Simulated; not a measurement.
# SrAs2Ru2 (I4/mmm): single point with PBE

Aim: the single point of SrAs2Ru2 with PBE.

Program: an electronic-structure code. These are calculated values, not measurements. Logs are shortened: lines on timing, memory, paths and dates and some standing lists are left out, and cuts for length are marked.

### Step 1. The crystal as given

It takes space group I4/mmm (No. 139, tetragonal). The conventional cell has a = 4.175 Å, b = 4.175 Å, c = 11.401 Å, α = 90.00°, β = 90.00°, γ = 90.00°. Ru (site symmetry -4m2) has 4 As at 2.42 Å as nearest neighbours. Sr (site symmetry 4/mmm) has 8 As at 3.37 Å and 8 Ru at 3.53 Å as nearest neighbours. As (site symmetry 4mm) has 4 Ru at 2.42 Å as nearest neighbours.

The cell is a database's computed one.

### Step 2. Single point, PBE

The input, input.yaml:

```yaml
crystal:
  lattice:
    - [-2.0874049957, 2.0874049957, 5.7004824007]
    - [2.0874049957, -2.0874049957, 5.7004824007]
    - [2.0874049957, 2.0874049957, -5.7004824007]
  atoms:
    - { symbol: Ru, position: [0.75, 0.25, 0.5] }
    - { symbol: Ru, position: [0.25, 0.75, 0.5] }
    - { symbol: Sr, position: [0.0, 0.0, 0.0] }
    - { symbol: As, position: [0.35677798, 0.35677798, 0.0] }
    - { symbol: As, position: [0.64322202, 0.64322202, 0.0] }
hamiltonian:
  xc: pbe
  pseudopotentials: { kind: paw }
kpoints:
  mp_grid: { grid: [9, 9, 9] }
scf:
  occupations: { method: gaussian, width: 0.012 }
output:
  forces: true
  stress: true
  eigenvalues: true
```

Potentials or basis: built-in PAW.

Launch:

```sh
$ dft run input.yaml --threads 2 --pin off --max-ram 5632MiB --backend cpu --events-out ev --progress --plain --runs-dir out
```

What it wrote:

```text
Warning: RAYON_NUM_THREADS=2 ignored (pool sized by the plan → 2); use --threads N
basis.fft_grid_basis auto: the FFT boxes are laid along the combinations [[1, 0, 1], [0, 1, 1], [0, 0, 1]] of the cell's own vectors, 4.175, 4.175 and 6.420 Å long. The dense box has 30×30×45 points. Along the cell's own vectors, as sized, it would have 45×45×45, 2.25 times as many. Of the 16 symmetry operations that the crystal satisfies within crystal.symmetry.tolerance (time reversal apart; of a slab, those that keep its plane) the dense box along the cell's own vectors carries 16, and the one as laid loses 12 of those. basis.fft_grid_basis: typed keeps the cell's own vectors: state it where this run's energies or levels are differenced outside the engine with another run's, or held beside a run that keeps those vectors.
Engine: dft, x86_64-unknown-linux-gnu
Pseudopotentials: kind: paw
Pseudopotential: Ru, paw, valence charge 16, recommended cutoff 420 eV (normal), Ru.paw
Pseudopotential: Sr, paw, valence charge 10, recommended cutoff 420 eV (normal), Sr.paw
Pseudopotential: As, paw, valence charge 15, recommended cutoff 420 eV (normal), As.paw
Functional definition: PBE
  parameter kappa = 0.804
  parameter beta = 0.06672455060314922
  exchange = pbe_x(kappa = kappa, mu = beta*pi^2/3)
  correlation = pbe_c(beta = beta)
Crystal: 5 atoms, lattice volume = 99.354 Å³
Basis set: ecut = 420 eV, 1959 PW (Γ), FFT grids on a1+a3, a2+a3, a3, exchange–correlation on 60×60×90 points (8 copies of the dense FFT grid, shifted against one another)
Bands: 44, of which v1, the nominal top of the filled ones, is band 36 counted from 1 (35 counted from 0)
Symmetry: 16 space group operations
Space group: I4/mmm (ITA 139), of the structure as read, at distance tolerance 4.6e-5 Å
k-points: 75 of 729
Non-local potential: Ru, projectors of the file, l = 0: 3, l = 1: 2, l = 2: 2, l = 3: 1
Non-local potential: Sr, projectors of the file, l = 0: 3, l = 1: 2, l = 2: 2
Non-local potential: As, projectors of the file, l = 0: 2, l = 1: 2, l = 2: 3, l = 3: 1
PAW form: soft (Blöchl's): semilocal exchange-correlation on the pseudo side does not see the compensation charge
PAW one-centre angular grid: Ru, 590 points (default); XC on 64 Gauss nodes
PAW one-centre angular grid: Sr, 110 points (default); XC on 64 Gauss nodes
PAW one-centre angular grid: As, 590 points (default); XC on 64 Gauss nodes
Initial density: superposition of atomic densities (neutral atoms: chi_scale 0, normalization atom), corrected by the library's trained network
Initial wavefunctions: pseudopotential atomic-orbital guess
Functional: x = pbe(κ = 0.804, μ = 0.2195149727645171), c = pbe(β = 0.06672455060314922)
SCF iter   1: F=—  HF=-25017.142667 eV  |F-HF|=—  |Δ(HF+E_count)|=         —  Δρ=3.84e-3  dr2=3.73e-2  ethr=1.77e-3  ⟨swp⟩=7.5  Hψ=13867  notcnv=0
preconditioner: auto → Resta (q_TF=auto, 2.586 Å⁻¹)  ε∞=6.3  [insulator: Δε(μ)=0.039 eV  Ē_g=9.441 eV  σ=0.012 eV  W_gap=0.79  n_scr=32 (ndim 8)  ℏωp=21.7 eV  f_vac=0.001  D(μ)=1.00/eV (n_scr^D=2)  ε∞_Penn≈6.3]
SCF iter   2: F=—  HF=-25017.146306 eV  |F-HF|=—  |Δ(HF+E_count)|=   3.64e-3  Δρ=1.83e-3  dr2=3.10e-3  ethr=5.19e-5  ⟨swp⟩=2.2  Hψ=4909  notcnv=0  defer=249
SCF iter   3: F=—  HF=-25017.146120 eV  |F-HF|=—  |Δ(HF+E_count)|=   1.86e-4  Δρ=7.36e-4  dr2=8.01e-4  ethr=4.30e-6  ⟨swp⟩=2.0  Hψ=4359  notcnv=0  defer=175
automatic band count: iteration 3 solves 43 bands in place of 44: the levels show a gap, and the empty bands left out lie too high to hold charge; the band table lists the bands solved (type scf.n_extra_bands for more)
SCF iter   4: F=—  HF=-25017.146105 eV  |F-HF|=—  |Δ(HF+E_count)|=   1.49e-5  Δρ=2.17e-4  dr2=7.64e-5  ethr=1.11e-6  ⟨swp⟩=2.1  Hψ=4106  notcnv=0  defer=175
SCF iter   5: F=—  HF=-25017.146115 eV  |F-HF|=—  |Δ(HF+E_count)|=   9.78e-6  Δρ=6.36e-5  dr2=6.76e-6  ethr=1.06e-7  ⟨swp⟩=2.3  Hψ=5018  notcnv=0  defer=175
SCF iter   6: F=—  HF=-25017.146114 eV  |F-HF|=—  |Δ(HF+E_count)|=   1.10e-6  Δρ=2.41e-5  dr2=6.57e-7  ethr=9.39e-9  ⟨swp⟩=2.0  Hψ=5432  notcnv=0  defer=175
SCF iter   7: F=-25017.146114 eV  HF=-25017.146114 eV  |F-HF|=1.23e-8  |Δ(HF+E_count)|=   1.84e-7  Δρ=6.10e-6  dr2=4.62e-8  ethr=1.39e-10  ⟨swp⟩=10.0  Hψ=15143  notcnv=0
SCF 1 converged in 7 iterations: F = -25017.146114 eV  dr2 = 4.62e-8
SCF converged after 7 iterations
Free energy (F): -25017.146114 eV
Harris-Foulkes:  -25017.146114 eV  (|F-HF|=1.23e-8)
Internal energy: -25017.146030 eV  (E = F + TS)
E sigma→0 (E₀):  -25017.146072 eV
Entropy (-TS):   -0.000084 eV (-0.017 meV/atom)
Fermi energy:    14.067973 eV
--- Per-component energies (eV) ---
  E_band       = -791.506861
  E_kinetic    = 1489.821726
  E_local      = -8686.211807  (includes V_loc(G=0)·N_el)
  E_nonlocal   = -446.340481
  E_hartree    = 3840.600483
  E_xc         = -715.186405
  E_vxc        = -802.318956  (∫ρ·V_xc dr)
  E_paw        = -13291.632887  (= ΣΔE_a)
  E_vpaw       = -27.650015  (= ΣTr[D̂ρ^β])
  E_aug_tail   = -0.000355  (compensation charges beyond the density's cutoff)
  E_ewald      = -7208.196305
  E_smearing   = -0.000084  (= −TS)
  E_closure    = -0.000000  (closes the sum)
  Σ components = -25017.146114   (vs F -25017.146114, Δ=0.00e0)
--- Forces (eV/Å), atoms counted from 1 ---
  atom   1  Ru    -0.00000000    -0.00000000     0.00000000
  atom   2  Ru    -0.00000000    -0.00000000     0.00000000
  atom   3  Sr     0.00000000     0.00000000    -0.00000000
  atom   4  As     0.00000000    -0.00000000     0.35552904
  atom   5  As     0.00000000     0.00000000    -0.35552904
  max |Σ_I F_I| component: 3.90e-18 eV/Å
--- Stress (GPa, compression-positive) ---
        2.621754       0.000000       0.000000
        0.000000       2.621754      -0.000000
       -0.000000      -0.000000       1.365917
  P = ⅓ Tr σ = 2.2031 GPa (22.031 kbar)
--- Band table (eV; the first three rows and the last of 75) ---
  k-point 0: bands = ["-58.2168", "-58.1789", "-28.4470", "-28.4470", "-28.2343", "-28.2343", "-28.1638", "-28.1152", "-21.6980", "-21.6980", "-21.6967", "-21.6924", "-21.6924", "-21.6889", "-21.6876", "-21.6794", "-21.6751", "-21.6730", "-21.4930", "-3.5231", "-3.5231", "-3.4907", "1.4903", "2.9320", "8.1862", "9.4709", "9.4709", "9.8027", "10.2555", "11.0684", "11.0684", "12.9561", "13.1903", "13.7937", "13.9236", "13.9236", "14.9844", "15.1931", "16.0251", "16.9250", "16.9250", "18.4835", "18.6846"]
  k-point 1: bands = ["-58.2145", "-58.1810", "-28.4504", "-28.4201", "-28.2630", "-28.2319", "-28.1605", "-28.1176", "-21.6993", "-21.6985", "-21.6966", "-21.6947", "-21.6935", "-21.6877", "-21.6869", "-21.6796", "-21.6749", "-21.6730", "-21.4909", "-3.5490", "-3.5389", "-3.4841", "1.6462", "2.9517", "8.3808", "9.2001", "9.5910", "9.8774", "10.4621", "10.7067", "11.1488", "12.8641", "13.1861", "13.5152", "13.5972", "13.6681", "14.8457", "15.3178", "15.8432", "16.7621", "17.4345", "18.3307", "18.8173"]
  k-point 2: bands = ["-58.2088", "-58.1866", "-28.4590", "-28.3514", "-28.3351", "-28.2258", "-28.1522", "-28.1237", "-21.7019", "-21.6997", "-21.6981", "-21.6965", "-21.6960", "-21.6882", "-21.6844", "-21.6802", "-21.6748", "-21.6729", "-21.4855", "-3.6024", "-3.5788", "-3.4684", "2.0209", "3.0073", "8.4588", "9.2232", "9.8291", "9.8977", "10.1301", "10.8800", "11.2747", "12.5612", "12.9238", "13.0152", "13.1220", "13.2005", "14.5972", "15.3437", "15.4674", "17.2663", "17.4474", "18.4093", "18.4104"]
  k-point 74: bands = ["-58.2156", "-58.1800", "-28.4412", "-28.4407", "-28.2413", "-28.2408", "-28.1622", "-28.1164", "-21.6969", "-21.6964", "-21.6960", "-21.6944", "-21.6943", "-21.6898", "-21.6881", "-21.6794", "-21.6748", "-21.6732", "-21.4913", "-3.5446", "-3.5194", "-3.5156", "2.0868", "2.3792", "8.3411", "9.3431", "9.4629", "9.9684", "10.3675", "10.7174", "10.8432", "12.4593", "13.6165", "13.6469", "13.9970", "14.8199", "14.8330", "15.2905", "16.5046", "17.3510", "17.5764", "17.7609", "18.3053"]
```

It took 3.9 s on 2 threads of Intel Xeon 6975P-C (Granite Rapids), shared host; peak memory 0.59 GiB.

Results:

- Free energy: -25017.1461 eV
- Pressure: 2.2 GPa
- Largest force: 0.356 eV/Å
- Band gap on the k mesh: none (metal or under the smearing width)

Forces in eV/Å, atoms in the order of the input:
```
Ru   0.000  0.000  0.000
Ru   0.000  0.000  0.000
Sr   0.000  0.000  0.000
As   0.000  0.000  0.356
As   0.000  0.000 -0.356
```
